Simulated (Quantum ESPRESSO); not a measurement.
Runs of Quantum ESPRESSO 7.5 on TlCl. It takes space group Pm-3m (No. 221, cubic). Conventional cell: a = 3.834 Å, b = 3.834 Å, c = 3.834 Å, α = 90.00°, β = 90.00°, γ = 90.00°. Around Tl (site symmetry m-3m) lie 8 Cl at 3.32 Å. Cl (site symmetry m-3m) is surrounded by 8 Tl at 3.32 Å. 

| level | potentials or basis | form of the LDA correlation | pressure (GPa) |
| --- | --- | --- | --- |
| BLYP | PseudoDojo 0.4.1 SR PBE standard | - | 3.7 |
| LDA | PseudoDojo 0.4.1 SR LDA standard | PW92 | -3.2 |
| PBEsol | PseudoDojo 0.4.1 SR PBEsol standard | - | -1.4 |
| WC | PseudoDojo 0.4.1 SR PBE standard | - | (b) |
| AM05 | PseudoDojo 0.4.1 SR PBE standard | - | (a) |

Alike in all rows: task dielectric tensor; no spin polarisation; cell as given; k mesh 6 × 6 × 6, shifted; cutoff (eV) 844; smearing fermi-dirac 0.05 eV.

**Question.** Estimate the missing entries.

**Answer.** (a) -0.3; (b) -1.5.

Caveats: the potentials were made for another functional, which shifts forces and pressure (some runs); the cell is more than 3 GPa from zero pressure, which shifts response properties (some runs).

Runs at the PBE level aren't shown here.

Run times: 5 timed runs behind this (inputs of 2 atoms) took 2.3 to 2.6 min of wall time each (median 2.3 min), on one thread of Intel Xeon at 2.5 GHz (Skylake/Cascade Lake). The hosts were shared with other jobs.
